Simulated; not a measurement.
# What is wrong with this input? (Mo2N)

Intended: Mo2N, r2SCAN, plane waves and PAW. The input:

```yaml
crystal:
  lattice:
    - [1.4407811828, 0.8318354038, 5.0020960731]
    - [-1.4407811828, 0.8318354038, 5.0020960731]
    - [0.0, -1.6636708075, 5.0020960731]
  atoms:
    - { symbol: Mo, position: [0.0, 0.0, 3.6449] }
    - { symbol: Mo, position: [0.0, 0.0, 11.3614] }
    - { symbol: "N", position: [0.0, 0.0, 0.0] }
basis:
  ecutwfc: 500
kpoints:
  mp_grid: { grid: [12, 12, 12] }
hamiltonian:
  xc: r2scan
scf:
  occupations: { method: gaussian, width: 0.1 }
  max_iter: 53
output:
  forces: true
  stress: true
  eigenvalues: true
```

Command:

```bash
dft run input.yaml --threads 1 --pin off --max-ram 2560MiB --backend cpu --events-out ev --progress --plain --runs-dir out
```

The program printed (HF is the Harris–Foulkes energy, dr2 the density residual in eV):

```text
Crystal: 3 atoms, lattice volume = 35.970 Å³
Basis set: ecut = 500 eV, 895 PW (Γ), FFT grids on a1−a3, a2−a3, a3, exchange–correlation on 96×96×160 points (64 copies of the dense FFT grid, shifted against one another)
Bands: 21, of which v1, the nominal top of the filled ones, is band 17 counted from 1 (16 counted from 0)
Symmetry: 2 space group operations
Space group: Cm (ITA 8), of the structure as read, at distance tolerance 3.3e-5 Å
k-points: 476 of 1728 (time reversal used)
PAW frozen core: Mo, regenerated for the run's functional (the file was generated under x = pbe(κ = 0.804, μ = 0.2195), c = pbe(β = 0.0667))
PAW frozen core: N, regenerated for the run's functional (the file was generated under x = pbe(κ = 0.804, μ = 0.2195), c = pbe(β = 0.0667))
Initial density: superposition of atomic densities, corrected by the library's trained network
SCF iter   1: HF=-10309.976351 eV  Δρ=4.98e-1  dr2=7.74e1  dr2_τ=3.13e0
SCF iter   2: HF=-10299.486258 eV  Δρ=1.67e-1  dr2=1.15e1  dr2_τ=4.46e0
SCF iter   3: HF=-10297.550488 eV  Δρ=4.41e-2  dr2=3.49e-1  dr2_τ=6.59e-2
SCF iter   4: HF=-10297.671322 eV  Δρ=1.99e-2  dr2=2.39e-1  dr2_τ=2.48e-2
   ...
SCF iter   9: HF=-10297.689910 eV  Δρ=1.04e-4  dr2=5.43e-6  dr2_τ=3.20e-7
SCF iter  10: HF=-10297.689911 eV  Δρ=1.97e-5  dr2=1.85e-7  dr2_τ=9.71e-9
SCF iter  11: F=-10297.689911 eV  HF=-10297.689911 eV  Δρ=5.58e-6  dr2=2.52e-8  dr2_τ=1.07e-9
SCF 1 converged in 11 iterations: F = -10297.689911 eV  dr2 = 2.52e-8
SCF converged after 11 iterations
Free energy (F): -10297.689911 eV
E sigma→0 (E₀):  -10297.685209 eV
Entropy (-TS):   -0.009404 eV (-3.135 meV/atom)
Fermi energy:    19.830017 eV
--- Forces (eV/Å), atoms counted from 1 ---
  atom   1  Mo    -0.00000000   -28.36156235    87.03009552
  atom   2  Mo     0.00000000    28.69579414   -87.82687981
  atom   3  N     -0.00000000    -0.33423137     0.79679674
--- Stress (GPa, compression-positive) ---
       47.272292       0.000000      -0.000000
        0.000000     123.544672    -228.515602
       -0.000000    -228.515608     639.308961
  P = ⅓ Tr σ = 270.0420 GPa (2700.420 kbar)
```

Question: What is the cause?
A. Cartesian positions typed as fractional ones
B. A charge on a gapped cell under fixed occupations
C. No empty bands beside a smearing
D. An atom listed twice
E. Fixed occupations on a metal

Answer: A. The positions, taken modulo the cell, no longer form the crystal. The cure is fractional positions.

The change to the input (which also takes the mesh and iteration limit of the reference run):

```diff
 crystal:
   atoms:
-    - { symbol: Mo, position: [0.0, 0.0, 3.6449] }
-    - { symbol: Mo, position: [0.0, 0.0, 11.3614] }
+    - { symbol: Mo, position: [0.24289148, 0.24289148, 0.24289148] }
+    - { symbol: Mo, position: [0.75710852, 0.75710852, 0.75710852] }
 kpoints:
-  mp_grid: { grid: [12, 12, 12] }
+  mp_grid: { grid: [18, 18, 18] }
 scf:
-  max_iter: 53
```

With the mended input the run converges and gives a pressure of -0.94 GPa, a largest force of 0.013 eV/Å, no gap. The faulty run's energy lay 7.74 eV per atom higher.

Time of the mended run: 47 s on 1 thread of Intel(R) Xeon(R) Platinum 8259CL CPU @ 2.50GHz (Skylake/Cascade Lake), on a shared host, peak memory 0.82 GiB.